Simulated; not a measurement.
Bulk crystal (Ca₂ZnN₂) after relaxation:

```
CELL_PARAMETERS angstrom
-1.79733 1.79733 6.29369
1.79733 -1.79733 6.29369
1.79733 1.79733 -6.29369
ATOMIC_POSITIONS crystal
Ca 0.33659 0.33659 0.00000
Ca 0.66341 0.66341 0.00000
Zn 0.00000 0.00000 0.00000
N 0.14609 0.14609 0.00000
N 0.85391 0.85391 0.00000
```

Miller indices refer to the conventional cell of I4/mmm (No. 139), a = 3.595 Å, b = 3.595 Å, c = 12.587 Å, α = 90.00°, β = 90.00°, γ = 90.00°. The bulk's gap is 0.77 eV.

The (001) slab of 6 planes, 10.4 Å thick with 15 Å of vacuum as cut; outer planes CaN (top) and CaN (bottom).

Method: DFT PBE, scalar-relativistic, plane waves, PAW. Settings: cutoff 420 eV, Γ-centred mesh 7×7×1 on the computed 10-atom cell, Gaussian smearing of 0.05 eV; no spin polarisation. The cell repeats along c with a dipole correction in the vacuum.

Results for the relaxed slab:

* Surface energy (mean of both faces): 0.82 J/m²
* Gap of the slab on the mesh: 0.30 eV

Relaxation lowers the energy by 0.001 J/m² a face; the largest move is 0.011 Å.

```
plane (bottom to top) atoms spacing to next, bulk (Å) relaxed (Å) change (%) rumpling (Å)
                    1    CaN                      1.948        1.949        +0.1         0.203
                    2     Zn                      1.948        1.951        +0.1         0.000
                    3    CaN                      2.398        2.397         0.0         0.216
                    4    CaN                      1.948        1.951        +0.1         0.216
                    5     Zn                      1.948        1.949        +0.1         0.000
                    6    CaN                                                             0.203
```

An odd mesh misses points on the zone edge, so a gap read on it can be too wide. Gaps are read on the k points sampled, so a band crossing between them can be missed.

Wall-clock times, where recorded: PBE single point (2 runs, 5 to 10 atoms), 17 to 19 s each on one thread (processor not recorded); PBE cell relaxation (5 atoms), 55 s on 2 threads of Arm Neoverse V1; PBE relaxation (10 atoms), 75 s on one thread (processor not recorded). This isn't a like-for-like benchmark. Some hosts were shared with other jobs. The program was a development build.
